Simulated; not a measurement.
## Calculated ²⁷Al NMR of the central transition for Li2AlGaSi2H4O10

Cell: a computed structure from the Materials Project (it need not be an observed phase), atoms as given.

```cif
data_Li2AlGaSi2H4O10
_symmetry_space_group_name_H-M 'P2_1'
_symmetry_Int_Tables_number 4
_cell_length_a 8.3185
_cell_length_b 5.0529
_cell_length_c 10.6046
_cell_angle_alpha 90.000
_cell_angle_beta 90.058
_cell_angle_gamma 90.000
loop_
_atom_site_label
_atom_site_type_symbol
_atom_site_symmetry_multiplicity
_atom_site_Wyckoff_symbol
_atom_site_fract_x
_atom_site_fract_y
_atom_site_fract_z
Li1 Li 2 a 0.6865 0.7570 0.1862
Li3 Li 2 a 0.1793 0.2592 0.3116
Al Al 2 a 0.0808 0.7521 0.1561
Ga Ga 2 a 0.5818 0.2546 0.3449
Si9 Si 2 a 0.8751 0.2512 0.1429
Si11 Si 2 a 0.3699 0.7521 0.3536
H13 H 2 a 0.3302 0.3444 0.0379
H15 H 2 a 0.8302 0.8460 0.4646
H17 H 2 a 0.4605 0.1156 0.0188
H19 H 2 a 0.9608 0.6152 0.4816
O21 O 2 a 0.5848 0.7797 0.0174
O23 O 2 a 0.0828 0.2797 0.4819
O25 O 2 a 0.7225 0.1326 0.2234
O27 O 2 a 0.2201 0.6357 0.2695
O29 O 2 a 0.5407 0.6086 0.3117
O31 O 2 a 0.0392 0.0905 0.1863
O33 O 2 a 0.6706 0.1824 0.4992
O35 O 2 a 0.1600 0.6952 0.0058
O37 O 2 a 0.3882 0.0708 0.3240
O39 O 2 a 0.8993 0.5674 0.1756
```

One atom of each set is listed.

Method: Kohn–Sham DFT, r2SCAN, plane waves and PAW, scalar-relativistic, 500 eV cutoff, Γ-centred 3×5×3 k-points, Fermi–Dirac smearing 0.02 eV.

²⁷Al has I = 5/2 and Q = 146.6 mb (Pyykkö 2018); at 9.4 T its Larmor frequency is ν₀ = 104.4 MHz. Only the quadrupole interaction is simulated: positions count from each site's isotropic chemical shift, and J coupling is left out, as are shift anisotropy and dipolar coupling, which fast spinning averages.

Question: Simulate the second-order pattern (fast magic-angle spinning, Gaussian broadening 0.02 kHz) of site Al (4 O at 1.75–1.79 Å).

Answer: The calculation gives C_Q = -2.59 MHz and η = 0.40, so ν_Q = 0.388 MHz and the centre of gravity lies at -3.88 ppm (-0.405 kHz).

```tsv
offset (kHz)	height
-1.034	0
-1.001	1
-0.967	8
-0.933	9
-0.900	9
-0.866	9
-0.832	9
-0.799	10
-0.765	11
-0.731	28
-0.698	35
-0.664	38
-0.631	43
-0.597	51
-0.563	84
-0.530	97
-0.496	73
-0.462	67
-0.429	65
-0.395	65
-0.361	67
-0.328	73
-0.294	88
-0.261	100
-0.227	74
-0.193	63
-0.160	57
-0.126	52
-0.092	48
-0.059	35
-0.025	1
0.009	0
```

At this cell the principal stresses reach 5 GPa in size with r2SCAN, which can matter for small gradients. The largest force is 0.6 eV/Å, so the atoms aren't at the calculated equilibrium and relaxing them would move these values. With these PAW files V_zz is typically within 2 to 3 % of all-electron values, but misses above 10 % occur on Al.

The run took 5.5 min of wall time (5.5 min of CPU time) and 1.9 GiB at its peak, on 1 thread of Arm Neoverse V1 (aarch64; 8 cores open to the job, memory cap 2.5 GiB, no GPU), a shared host with a load of 0.5 a core.
